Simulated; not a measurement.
All numbers below come from DFT PBE, scalar-relativistic, plane waves, PAW, and for the lanthanide a 4f-in-core norm-conserving potential. All cells share a 690 eV cutoff and Γ-centred k meshes spaced at most about 0.3 Å⁻¹ (about 0.25 or finer for metals, 2π included). No spin polarisation.

These are static total energies at zero pressure.

**Question.** Order these relaxed structures of SmAg by energy, lowest first, with the energy over the lowest of them.
A.

Space group Pm-3m (No. 221). a = 3.702 Å, b = 3.702 Å, c = 3.702 Å, α = 90.00°, β = 90.00°, γ = 90.00°
```csv
atom,site,symmetry,x,y,z
Sm,1b,m-3m,0.5000,0.5000,0.5000
Ag,1a,m-3m,0.0000,0.0000,0.0000
```

B.

Space group R-3m:H (No. 166). a = 6.044 Å, b = 6.044 Å, c = 14.416 Å, α = 90.00°, β = 90.00°, γ = 120.00°
| atom | site | symmetry | x | y | z |
| --- | --- | --- | --- | --- | --- |
| Sm | 6c | 3m | 0.3333 | 0.6667 | 0.2981 |
| Sm | 3a | -3m | 0.0000 | 0.0000 | 0.0000 |
| Ag | 9d | .2/m | 0.1667 | 0.3333 | 0.8333 |

C.

Space group P4/nmm:1 (No. 129). a = 3.757 Å, b = 3.757 Å, c = 7.296 Å, α = 90.00°, β = 90.00°, γ = 90.00°
| atom | site | symmetry | x | y | z |
| --- | --- | --- | --- | --- | --- |
| Sm | 2c | 4mm | 0.0000 | 0.5000 | 0.8326 |
| Ag | 2c | 4mm | 0.0000 | 0.5000 | 0.4013 |

**Answer.** A (0 meV/atom), C (111 meV/atom), B (176 meV/atom). Forms: A caesium chloride type, Pm-3m; C P4/nmm; B R-3m. Counting all near atoms (those within 1.25 times the shortest distance at each site; a plus sign parts nearer from farther groups; a slash parts the counts of unlike sites): A has Sm 8+6, Ag 8+6; C has Sm 5+8, Ag 9+4; B has Sm 6+6/16, Ag 6+6. Origin: A, reached from a cell as deposited in COD, among other starts; B and C, invented.

Cells relaxed within their symmetry can be saddle points. Some structure types and database cells were kept out of the candidates from the start, so a known form may be missing.

The lanthanide is trivalent by construction, without f bands, f moments or other valences.
